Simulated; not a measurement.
# AlPt (Pm-3m): convergence with ecutrho ratio

Aim: find how far ecutrho ratio must go before the results for AlPt settle, at PBE. This setting moves, with any that are tied to it; all else stays.

Everything below comes from runs of the program. Logs are shortened: lines on timing, memory, paths and dates and some standing lists are left out, and cuts for length are marked.

## Step 1: The crystal as given

The structure is cubic, space group Pm-3m (No. 221). Conventional cell: a = 3.092 Å, b = 3.092 Å, c = 3.092 Å, α = 90.00°, β = 90.00°, γ = 90.00°. Pt (site symmetry m-3m) is surrounded by 8 Al at 2.68 Å. Al (site symmetry m-3m) has 8 Pt at 2.68 Å as nearest neighbours.

Measurements of this composition are mostly on another form, of space group No. 198.

## Step 2: With ecutrho ratio 4

The input, input.yaml:

```yaml
crystal:
  lattice:
    - [3.091546, 0.0, 0.0]
    - [0.0, 3.091546, 0.0]
    - [0.0, 0.0, 3.091546]
  atoms:
    - { symbol: Pt, position: [0.5, 0.5, 0.5] }
    - { symbol: Al, position: [0.0, 0.0, 0.0] }
hamiltonian:
  xc: pbe
  pseudopotentials: { kind: paw, level: accurate }
kpoints:
  mp_grid: { grid: [7, 7, 7] }
scf:
  occupations: { method: cold, width: 0.05 }
output:
  forces: true
  stress: true
  eigenvalues: true
basis:
  ecutrho_ratio: 4
```

Potentials or basis: built-in PAW earlier set.

Run with:

```
$ dft run input.yaml --threads 2 --pin off --max-ram 5632MiB --backend cpu --events-out ev --progress --plain --runs-dir out
```

It took 1.2 s on 2 threads of Arm Neoverse V2, shared host; peak memory 0.32 GiB.

Results:

```
Free energy            : -14985.0101 eV
Pressure               : -0.4 GPa
Band gap on the k mesh : none (metal or under the smearing width)
```

## Step 3: With ecutrho ratio 5

input.yaml, as its differences from that of step 2:

```diff
@@ -20,2 +20,2 @@
 basis:
-  ecutrho_ratio: 4
+  ecutrho_ratio: 5
```

Potentials or basis: built-in PAW earlier set.

Run with:

```
$ dft run input.yaml --threads 2 --pin off --max-ram 5632MiB --backend cpu --events-out ev --progress --plain --runs-dir out
```

It took 1.2 s on 2 threads of Arm Neoverse V2, shared host; peak memory 0.34 GiB.

Results:

```yaml
Free_energy: -14985.0101 eV
Pressure: -0.4 GPa
Band_gap_on_the_k_mesh: none (metal or under the smearing width)
```

## Step 4: With ecutrho ratio 6

input.yaml, as its differences from that of step 3:

```diff
@@ -20,2 +20,2 @@
 basis:
-  ecutrho_ratio: 5
+  ecutrho_ratio: 6
```

Run with:

```
$ dft run input.yaml --threads 2 --pin off --max-ram 5632MiB --backend cpu --events-out ev --progress --plain --runs-dir out
```

Run time: 1.3 s. Hardware: 2 threads of Arm Neoverse V2, shared host; peak memory 0.37 GiB.

What came out:

| Property | Result |
| --- | --- |
| Free energy | -14985.0101 eV |
| Pressure | -0.4 GPa |
| Band gap on the k mesh | none (metal or under the smearing width) |

## Step 5: With ecutrho ratio 8

input.yaml, as its differences from that of step 4:

```diff
@@ -20,2 +20,2 @@
 basis:
-  ecutrho_ratio: 6
+  ecutrho_ratio: 8
```

Run with:

```
$ dft run input.yaml --threads 2 --pin off --max-ram 5632MiB --backend cpu --events-out ev --progress --plain --runs-dir out
```

It took 1.3 s on 2 threads of Arm Neoverse V2, shared host; peak memory 0.39 GiB.

Results (log left out):

* Free energy: -14985.0101 eV
* Pressure: -0.4 GPa
* Band gap on the k mesh: none (metal or under the smearing width)

## Step 6: With ecutrho ratio 10

input.yaml, as its differences from that of step 5:

```diff
@@ -20,2 +20,2 @@
 basis:
-  ecutrho_ratio: 8
+  ecutrho_ratio: 10
```

Potentials or basis: built-in PAW earlier set.

Run with:

```
$ dft run input.yaml --threads 2 --pin off --max-ram 5632MiB --backend cpu --events-out ev --progress --plain --runs-dir out
```

Wall time 1.4 s (2 threads of Arm Neoverse V2, shared host); peak memory 0.43 GiB.

It converged, with:

```
Free energy            : -14985.0101 eV
Pressure               : -0.4 GPa
Band gap on the k mesh : none (metal or under the smearing width)
```

## Step 7: With ecutrho ratio 12

input.yaml, as its differences from that of step 6:

```diff
@@ -20,2 +20,2 @@
 basis:
-  ecutrho_ratio: 10
+  ecutrho_ratio: 12
```

Potentials or basis: built-in PAW earlier set.

Run with:

```
$ dft run input.yaml --threads 2 --pin off --max-ram 5632MiB --backend cpu --events-out ev --progress --plain --runs-dir out
```

The program printed:

```text
Warning: RAYON_NUM_THREADS=2 ignored (pool sized by the plan → 2); use --threads N
Engine: dft, aarch64-unknown-linux-gnu
Pseudopotentials: kind: paw, level: accurate
Pseudopotential: Pt, paw, valence charge 18, recommended cutoff 900 eV (high), Pt.paw
Pseudopotential: Al, paw, valence charge 11, recommended cutoff 1050 eV (high), Al.paw
Functional definition: PBE
  parameter kappa = 0.804
  parameter beta = 0.06672455060314922
  exchange = pbe_x(kappa = kappa, mu = beta*pi^2/3)
  correlation = pbe_c(beta = beta)
Crystal: 2 atoms, lattice volume = 29.548 Å³
Basis set: ecut = 1050 eV, 2301 PW (Γ), exchange–correlation on 120×120×120 points (8 copies of the dense FFT grid, shifted against one another)
Bands: 19, of which v1, the nominal top of the filled ones, is band 15 counted from 1 (14 counted from 0)
Symmetry: 48 space group operations
Space group: Pm-3m (ITA 221), of the structure as read, at distance tolerance 3.1e-5 Å
k-points: 20 of 343
Non-local potential: Pt, projectors of the file, l = 0: 2, l = 1: 2, l = 2: 2, l = 3: 2
Non-local potential: Al, projectors of the file, l = 0: 2, l = 1: 2, l = 2: 1
PAW form: soft (Blöchl's): semilocal exchange-correlation on the pseudo side does not see the compensation charge
PAW one-centre angular grid: Pt, 590 points (default); XC on 64 Gauss nodes
PAW one-centre angular grid: Al, 110 points (default); XC on 64 Gauss nodes
Initial density: superposition of atomic densities (chi_scale 0.1, normalization cell, long waves kept (reshape's long-wave potential 0.00 eV rms))
Initial wavefunctions: pseudopotential atomic-orbital guess
Functional: x = pbe(κ = 0.804, μ = 0.2195149727645171), c = pbe(β = 0.06672455060314922)
SCF iter   1: F=—  HF=-14986.649995 eV  |F-HF|=—  |Δ(HF+E_count)|=         —  Δρ=1.35e-1  dr2=7.10e0  ethr=3.10e-3  ⟨swp⟩=6.8  Hψ=2022  notcnv=0
preconditioner: auto → none  [insulator: Δε(μ)=0.088 eV  Ē_g=9.506 eV  σ=0.050 eV  W_gap=0.87  n_scr=6 (ndim 8)  ℏωp=24.6 eV  f_vac=0.000  D(μ)=3.44/eV (n_scr^D=56)  ε∞_Penn≈7.7]
SCF iter   2: F=—  HF=-14985.119329 eV  |F-HF|=—  |Δ(HF+E_count)|=    1.53e0  S|Δr|=    0.00e0  Δρ=4.27e-2  dr2=5.18e-1  ethr=3.10e-3  ⟨swp⟩=3.2  Hψ=829  notcnv=0  defer=10
SCF iter   3: F=—  HF=-14985.009630 eV  |F-HF|=—  |Δ(HF+E_count)|=   1.10e-1  S|Δr|=    0.00e0  Δρ=9.47e-3  dr2=1.22e-2  ethr=1.79e-3  ⟨swp⟩=2.1  Hψ=591  notcnv=0  defer=10
SCF iter   4: F=—  HF=-14985.010116 eV  |F-HF|=—  |Δ(HF+E_count)|=   4.87e-4  S|Δr|=    0.00e0  Δρ=8.73e-4  dr2=2.23e-4  ethr=4.21e-5  ⟨swp⟩=2.0  Hψ=593  notcnv=0  defer=10
SCF iter   5: F=—  HF=-14985.010128 eV  |F-HF|=—  |Δ(HF+E_count)|=   1.22e-5  S|Δr|=    0.00e0  Δρ=2.36e-4  dr2=9.66e-6  ethr=7.69e-7  ⟨swp⟩=2.2  Hψ=563  notcnv=0  defer=10
SCF iter   6: F=—  HF=-14985.010129 eV  |F-HF|=—  |Δ(HF+E_count)|=   5.18e-7  S|Δr|=    0.00e0  Δρ=1.24e-5  dr2=1.52e-8  ethr=3.45e-10  ⟨swp⟩=8.3  Hψ=2147  notcnv=0
SCF iter   7: F=-14985.010129 eV  HF=-14985.010129 eV  |F-HF|=1.30e-9  |Δ(HF+E_count)|=   4.47e-9  S|Δr|=    0.00e0  Δρ=3.28e-6  dr2=1.86e-9  ethr=5.24e-11  ⟨swp⟩=3.0  Hψ=1489  notcnv=0
SCF 1 converged in 7 iterations: F = -14985.010129 eV  dr2 = 1.86e-9
SCF converged after 7 iterations
Stability not checked: this state was not tested for a lower state beside it, because cold or Methfessel-Paxton smearing, or corrected tetrahedra, fill the levels in a way that the test cannot read (fill_not_monotonic; see scf.lower_state_search)
Free energy (F): -14985.010129 eV
Harris-Foulkes:  -14985.010129 eV  (|F-HF|=1.30e-9)
Internal energy: -14985.009241 eV  (E = F + TS)
E sigma→0 (E₀):  -14985.009833 eV
Entropy (-TS):   -0.000888 eV (-0.444 meV/atom)
Fermi energy:    18.396368 eV
--- Per-component energies (eV) ---
  E_band       = -649.576489
  E_kinetic    = 1017.128215
  E_local      = -4413.820583  (includes V_loc(G=0)·N_el)
  E_nonlocal   = 979.271907
  E_hartree    = 1238.166357
  E_xc         = -437.389660
  E_vxc        = -425.875083  (∫ρ·V_xc dr)
  E_paw        = -9688.361721  (= ΣΔE_a)
  E_vpaw       = -282.614063  (= ΣTr[D̂ρ^β])
  E_aug_tail   = -0.000009  (compensation charges beyond the density's cutoff)
  E_ewald      = -3680.003746
  E_smearing   = -0.000888  (= −TS)
  E_closure    = -0.000000  (closes the sum)
  Σ components = -14985.010129   (vs F -14985.010129, Δ=0.00e0)
--- Forces (eV/Å), atoms counted from 1 ---
  atom   1  Pt     0.00000000    -0.00000000    -0.00000000
  atom   2  Al    -0.00000000     0.00000000    -0.00000000
  max |Σ_I F_I| component: 6.89e-29 eV/Å
--- Stress (GPa, compression-positive) ---
       -0.352716       0.000000       0.000000
       -0.000000      -0.352716       0.000000
        0.000000       0.000000      -0.352716
  P = ⅓ Tr σ = -0.3527 GPa (-3.527 kbar)
--- Band table (eV; the first three rows and the last of 20) ---
  k-point 0: bands = ["-85.8367", "-80.7751", "-47.3004", "-47.3004", "-47.3004", "-34.9235", "-34.9235", "-34.9235", "6.5755", "12.5475", "12.5475", "15.5023", "15.5023", "15.5023", "21.9849", "21.9849", "21.9849", "27.1512", "27.1512"]
  k-point 1: bands = ["-85.8366", "-80.7747", "-47.3012", "-47.3003", "-47.3003", "-34.9380", "-34.9224", "-34.9224", "6.9468", "12.6485", "12.6617", "15.1688", "15.1688", "15.5381", "20.2259", "22.6333", "22.6333", "26.5052", "27.5317"]
  k-point 2: bands = ["-85.8365", "-80.7738", "-47.3029", "-47.3001", "-47.3001", "-34.9705", "-34.9200", "-34.9200", "8.0009", "12.6112", "12.8900", "14.5503", "14.5503", "15.6198", "18.0554", "24.1942", "24.1942", "25.2575", "27.9494"]
  k-point 19: bands = ["-85.8359", "-80.7691", "-47.3037", "-47.3037", "-47.3037", "-34.9824", "-34.9823", "-34.9823", "11.5658", "11.8715", "11.8715", "16.3178", "16.3178", "17.9506", "19.2196", "20.2653", "20.2653", "23.5198", "24.4707"]
```

It took 1.5 s on 2 threads of Arm Neoverse V2, shared host; peak memory 0.48 GiB.

What came out:

| Quantity | Value |
| --- | --- |
| Free energy | -14985.0101 eV |
| Pressure | -0.4 GPa |
| Band gap on the k mesh | none (metal or under the smearing width) |

## Step 8: The series at a glance

```tsv
ecutrho ratio	energy less the tightest run, at zero smearing (meV/atom)	SCF cycles	CPU time (s)	peak memory (GiB)
4	0.00	7	2.3	0.32
5	0.00	7	2.3	0.34
6	0.00	7	2.4	0.37
8	0.00	7	2.5	0.39
10	0.00	7	2.7	0.43
12	0.00	7	2.9	0.48
```

Against the tightest run, the energy stays within 1 meV/atom from 4 on. The tightest run that finished is the yardstick and may itself not be fully converged.
